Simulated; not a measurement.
# SbPt: what symmetry allows forces and stress to be

```yaml
crystal:
  lattice:
    - [4.13000, 0.00000, 0.00000]
    - [-2.06500, 3.57668, 0.00000]
    - [0.00000, 0.00000, 5.47200]
  atoms:
    - { symbol: Sb, position: [0.34423, 0.66667, 0.25000] }
    - { symbol: Sb, position: [0.66667, 0.33333, 0.75000] }
    - { symbol: Pt, position: [0.00000, 0.00000, 0.00000] }
    - { symbol: Pt, position: [0.00000, 0.00000, 0.50000] }
```

The calculation used an electronic-structure code, DFT PBEsol, scalar-relativistic, plane waves, PAW.

Cutoff 420 eV; k points 12×12×8 on the computed 4-atom cell (Γ-centred); Gaussian smearing, width 0.10 eV; no spin polarisation.

This distorted cell has space group Pm, with 2 operations.

Task: Without a calculation: in which directions can each atom feel a force?

Result: A force must be left unchanged by every operation that keeps its atom in place, so it lies in the space that those operations leave fixed. Atoms that the group maps onto each other feel forces of one size.
| atom | site symmetry | operations at the site | equivalent to atom | allowed force (Cartesian) |
| --- | --- | --- | --- | --- |
| Sb1 | m | 2 | 1 | in the plane normal to (0.00, 0.00, 1.00) |
| Sb2 | m | 2 | 2 | in the plane normal to (0.00, 0.00, 1.00) |
| Pt3 | 1 | 1 | 3 | any direction |
| Pt4 | 1 | 1 | 3 | any direction |

That leaves 7 independent force components of 12, tied by 2 conditions that the forces sum to zero, so 5 remain. A relaxation in this cell that keeps the symmetry moves the atoms in these directions alone.

Task: And the stress tensor?

Result: It must be invariant under the point group, which leaves 4 independent components: yz, xz vanish.

Task: Do the computed values obey this?

Result: Yes. Forces (eV/Å):
```
Sb1 -0.355 -0.017  0.000
Sb2  0.052  0.001  0.000
Pt3  0.151  0.008 -0.011
Pt4  0.151  0.008  0.011
```

Stress (GPa, compression positive, xx yy zz yz xz xy): 3.18 3.13 2.00 0.00 0.00 0.67. The program imposes the same operations on density, forces and stress, so this confirms the analysis and is no independent test of the calculation.

Spin–orbit coupling is left out, which can shift energies with elements as heavy as these.

Time and hardware: the PBEsol single point behind this (4 atoms in its input) took 93 s of wall time on one thread (processor not recorded). The program was a development build.
